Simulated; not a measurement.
# E(q) of FeAgO2 (R-3m)

Geometry: a structure as deposited in COD; nothing is relaxed.

Functional, mesh and filling: PBE, 12×12×12 k mesh, Fermi–Dirac smearing of 0.05 eV. PAW means the program on its default frozen-core files. Site moments are integrated in spheres about the atoms.

Input of the first run:

```yaml
crystal:
  lattice:
    - [1.51955, 0.8773126015, 6.1966666667]
    - [-1.51955, 0.8773126015, 6.1966666667]
    - [0.0, -1.7546252031, 6.1966666667]
  atoms:
    - { symbol: Fe, position: [0.5, 0.5, 0.5], spin: 3.7, spin_axis: [1.0, 0.0, 0.0] }
    - { symbol: Ag, position: [0.0, 0.0, 0.0] }
    - { symbol: O, position: [0.1112, 0.1112, 0.1112], spin: 0.3, spin_axis: [1.0, 0.0, 0.0] }
    - { symbol: O, position: [0.8888, 0.8888, 0.8888], spin: 0.3, spin_axis: [1.0, 0.0, 0.0] }
magnetization:
  noncollinear: true
  spin_spiral: { q: [0.0, 0.0, 0.0] }
kpoints:
  mp_grid: { grid: [12, 12, 12] }
scf:
  occupations: { method: fermi_dirac, width: 0.05 }
  lower_state_search: "off"
hamiltonian:
  xc: pbe
  pseudopotentials: { kind: paw }
output:
  eigenvalues: false
```

Command: `dft run input.yaml --threads 2 --pin off --max-ram 6144MiB --backend cpu --events-out ev --progress --plain --runs-dir out`

The input for «spiral at 0.167 of the way from Γ to L» by PAW differs from it in these lines, output keys apart:

```diff
-  spin_spiral: { q: [0.0, 0.0, 0.0] }
+  spin_spiral: { q: [0.0833333333, 0.0, 0.0] }
-  mp_grid: { grid: [12, 12, 12] }
+  mp_grid: { grid: [12, 12, 12], shift: [0.5, 0.0, 0.0] }
```

Flat spirals without spin–orbit coupling: moments start in the xy plane and turn about z by q·R from cell to cell, and their directions inside a cell are free. q runs from Γ to L = (0.500, 0.000, 0.000) in reciprocal cell vectors. Energies count from each method's run at q = 0. Each q is a vector of the k mesh, and the mesh is shifted by q/2 where needed, so that both spin components are sampled on the same points as at q = 0. In the program a GGA is taken by the program's default for non-collinear spins.

Q: Where along the line is the energy lowest?

A: The lowest point lies at 1.000 of the way, 133.5 meV/cell under q = 0, so the antiferromagnetic state at the zone boundary wins along this line.
```csv
fraction of Γ–L,|q| (1/Å),ΔF PAW (meV/cell),"largest moment, PAW (μB)"
0.000,0.000,0.0,3.65
0.167,0.201,-16.6,3.66
0.333,0.402,-55.1,3.66
0.500,0.603,-93.7,3.64
0.667,0.804,-118.9,3.61
0.833,1.005,-130.5,3.59
1.000,1.206,-133.5,3.59
```

Q: The line ends at half a reciprocal vector. Fit ΔF(f) = A₁(1 − cos πf) + A₂(1 − cos 2πf) to the PAW points, leaving out f = 0.333. What does it give?

A: A₁ = -66.5 and A₂ = -13.4 meV/cell, with a worst miss of 0.9 meV. At f = 0.333 the fit gives -53.2 meV against the computed -55.1. In a Heisenberg model A₁ and A₂ sum the couplings to the first and second lattice planes normal to q.

Q: A further pair of PAW runs: spiral at 0.333 of the way from Γ to L, mesh halved and not shifted, against the same at q = 0. What is the energy difference?

A: -46.5 meV/cell, with a largest moment of 3.64 μB. The halved mesh isn't converged.

The runs typed with the search for lower states off end where their start leads. These are results for the start and cell typed. The real compound can order otherwise, in a larger cell, or not at all, since semilocal functionals without spin fluctuations often overstate magnetism; near a collapse of the moment, mesh and smearing move it by tens of per cent.

Timing: 9 timed runs behind this (inputs of 4 atoms) needed 37 s to 10 min of wall time each (median 9.3 min), on 2 threads of Arm Neoverse V1. The hosts were shared, and the program was a development build.
